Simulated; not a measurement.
The system is MnPt3.

```xyz
4
Lattice="3.9000 0.0000 0.0000 0.0000 3.9000 0.0000 0.0000 0.0000 3.9000" Properties=species:S:1:pos:R:3 pbc="T T T"
Pt    1.9500    1.9500    0.0000
Pt    1.9500    0.0000    1.9500
Pt    0.0000    1.9500    1.9500
Mn    0.0000    0.0000    0.0000
```

```yaml
Program: an electronic-structure code
Task: single point
Functional: PBE
Potentials_or_basis: all-electron LAPW, scalar-relativistic
Cutoff: 274 eV (chosen from the basis error)
Basis_error_allowed: 0.001 eV/atom
k_mesh: 7 × 7 × 7
Occupations: fermi-dirac, width 0.05 eV
Spin: collinear spin, ferromagnetic start
Starting_moments: "[0.0, 0.0, 0.0, 4.0] μB"
```

On this cell: pressure 4.7 GPa; largest force zero by symmetry; net moment 4.23 μB per cell; site moments Pt +0.15; Mn +3.83 μB; band gap on the k mesh none (metal or under the smearing width).

The same run follows on a disturbed copy (atoms moved at random, drawn with an rms of 0.05 Å):

```
Pt Mn
1.0
     3.90000    0.00000    0.00000
     0.00000    3.90000    0.00000
     0.00000    0.00000    3.90000
Pt Mn
3 1
Direct
  0.50508 0.49345 0.00350
  0.50341 0.98534 0.50385
  0.99407 0.50138 0.50788
  0.99933 0.99459 0.01208
```

Q: What changes?

A: The energy (extrapolated to zero smearing) moves by +9.4 meV/atom; pressure 5.1 GPa; largest force 0.852 eV/Å; net moment 4.23 μB per cell; site moments Pt +0.15; Mn +3.82 μB; band gap on the k mesh none (metal or under the smearing width).

Forces on the atoms (eV/Å):
```
Pt  -0.408 -0.239  0.148
Pt  -0.345  0.741  0.094
Pt   0.626 -0.573 -0.074
Mn   0.127  0.071 -0.168
```

Stress tensor (GPa, compression positive):
```
 5.25 -0.27 -0.11
-0.27  5.11 -0.05
-0.11 -0.05  5.05
```

Time and hardware: of two timed runs behind this (PBE single point; inputs of 4 atoms), the shorter took 24 s of wall time and the longer 6.5 min, on 4 threads of Arm Neoverse V2. Launch command: `dft run input.yaml --threads 4 --pin off --max-ram 12288MiB --backend cpu --events-out ev --progress --plain --runs-dir out`. The hosts were shared, and the program was a development build.
